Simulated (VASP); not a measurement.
The system is SrB6.

```
CELL_PARAMETERS angstrom
4.19000 0.00000 0.00000
0.00000 4.19000 0.00000
0.00000 0.00000 4.19000
ATOMIC_POSITIONS crystal
Sr 0.00000 0.00000 0.00000
B 0.50000 0.79300 0.50000
B 0.50000 0.20700 0.50000
B 0.79300 0.50000 0.50000
B 0.20700 0.50000 0.50000
B 0.50000 0.50000 0.79300
B 0.50000 0.50000 0.20700
```

Base run:

| Property | Result |
| --- | --- |
| Program | VASP 6.6.1 |
| Functional | PBE0 |
| Potentials or basis | VASP PAW PBE potentials, release 64 (Sr_sv, B) |
| Cutoff | 520 eV |
| k mesh | 4 × 4 × 4 |
| Occupations | gaussian, width 0.02 eV |
| Spin | no spin polarisation |

Its results: band gap on the k mesh 1.38 eV, direct; pressure 0.4 GPa; largest force 0.731 eV/Å.

Problem. The run is repeated on the same cell with these changes: functional from PBE0 to HSE03. What comes out?

Solution. Band gap on the k mesh 0.52 eV, direct; pressure 0.7 GPa; largest force 0.772 eV/Å.

Caveats: the PAW data sets were made with another functional, which shifts forces and pressure a little.

Wall-clock times with 7 atoms in the input: PBE0 band structure, 7.5 min; HSE03 band structure, 7.8 min. They ran on 4 MPI ranks of Intel Xeon 6975P-C (Granite Rapids). Launch command: `mpirun -np 4 vasp_std > vasp.out`. This isn't a like-for-like benchmark. The hosts were shared with other jobs, which can slow a run.
